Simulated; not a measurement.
# Ti$_{3}$AlC: hydrostatic pressure series

All numbers below come from DFT PBEsol, scalar-relativistic, plane waves, PAW. (420 eV cutoff, 8×8×8 k-mesh, Gaussian smearing of 0.10 eV, no spin polarisation)

The relaxed crystal:

```
Ti Al C
1.0
     4.14084    0.00000    0.00000
     0.00000    4.14084    0.00000
     0.00000    0.00000    4.14084
Ti Al C
3 1 1
Direct
  0.50000 0.50000 0.00000
  0.50000 0.00000 0.50000
  0.00000 0.50000 0.50000
  0.00000 0.00000 0.00000
  0.50000 0.50000 0.50000
```

Cell and atoms are relaxed at each pressure within the symmetry of the start, at zero temperature, so transitions that lower the symmetry aren't seen. The k-mesh given is that at zero pressure and may differ at others. a, b and c are the lengths of the cell vectors above.

| P (GPa) | V (Å³/atom) | V/V0 | a (Å) | b (Å) | c (Å) |
| --- | --- | --- | --- | --- | --- |
| -3 | 14.47 | 1.019 | 4.167 | 4.167 | 4.167 |
| 0 | 14.20 | 1.000 | 4.141 | 4.141 | 4.141 |
| 3 | 13.95 | 0.982 | 4.116 | 4.116 | 4.116 |
| 8 | 13.58 | 0.956 | 4.079 | 4.079 | 4.079 |
| 15 | 13.13 | 0.924 | 4.034 | 4.034 | 4.034 |
| 30 | 12.35 | 0.869 | 3.952 | 3.952 | 3.952 |
| 60 | 11.25 | 0.792 | 3.831 | 3.831 | 3.831 |

Q: What bulk modulus and pressure derivative fit these points?

A: A third-order Birch–Murnaghan fit gives B0 = 164 GPa and B0' = 3.9.

Cost: 7 of the runs behind this (inputs of 5 atoms) took 8.4 to 21 s of wall time each (median 14 s), on 1 to 2 threads of Arm Neoverse V2 or Intel Xeon Platinum 8375C (Ice Lake). For example: PBEsol cell relaxation, 8.4 s on 2 threads. The hosts were shared with other jobs. The program was a development build.
